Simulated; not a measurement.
# CsBi$_{2}$: do energies and stresses tell the same story?

Method: DFT PBE, scalar-relativistic, plane waves, PAW.

Settings: cutoff 420 eV, Γ-centred mesh 6×6×6 on the computed 6-atom cell, Gaussian smearing of 0.10 eV; no spin polarisation.

Relaxed cell: Fd-3m, a = 9.818 Å, b = 9.818 Å, c = 9.818 Å, α = 90.00°, β = 90.00°, γ = 90.00°, 6 atoms in the primitive cell. Whether it is the stable form of this composition wasn't checked.

Energies at zero smearing and pressures from the stress tensor, at volumes with shape and atoms relaxed:
```csv
V (Å³/atom),E − E(first) (meV/atom),P (GPa)
34.701,0.00,4.75
35.884,-29.34,3.24
37.067,-48.47,1.98
38.250,-59.00,0.91
39.433,-62.25,0.00
40.616,-59.37,-0.76
41.799,-51.29,-1.41
43.376,-33.82,-2.11
```

Problem. Check P = −dE/dV between neighbouring volumes, and get the bulk modulus from the pressures alone.

Solution. With 1 eV/Å³ = 160.2 GPa:
```
middle V (Å³/atom)  −ΔE/ΔV (GPa) mean P (GPa)
            35.292         3.974         3.995
            36.475         2.590         2.609
            37.658         1.426         1.441
            38.841         0.441         0.454
            40.024        -0.391        -0.380
            41.207        -1.094        -1.085
            42.587        -1.774        -1.761
```

The two differ by 0.02 GPa at most. The mean of two end pressures misses the average over a step by about ΔV² P″/12, up to 0.02 GPa here; with that taken off 0.00 GPa remains. Around V = 39.433 Å³/atom, the two neighbours give B = −V ΔP/ΔV = 39.433 × 1.67 / 2.366 = 27.8 GPa, against B0 = 27.6 GPa from the Birch–Murnaghan fit of the energies.

Spin–orbit coupling is left out, which can shift energies with elements as heavy as these.

Cost: 9 runs of about 2.6 core-minutes in all, on AMD EPYC 7B13 (Zen 3) (shared hosts).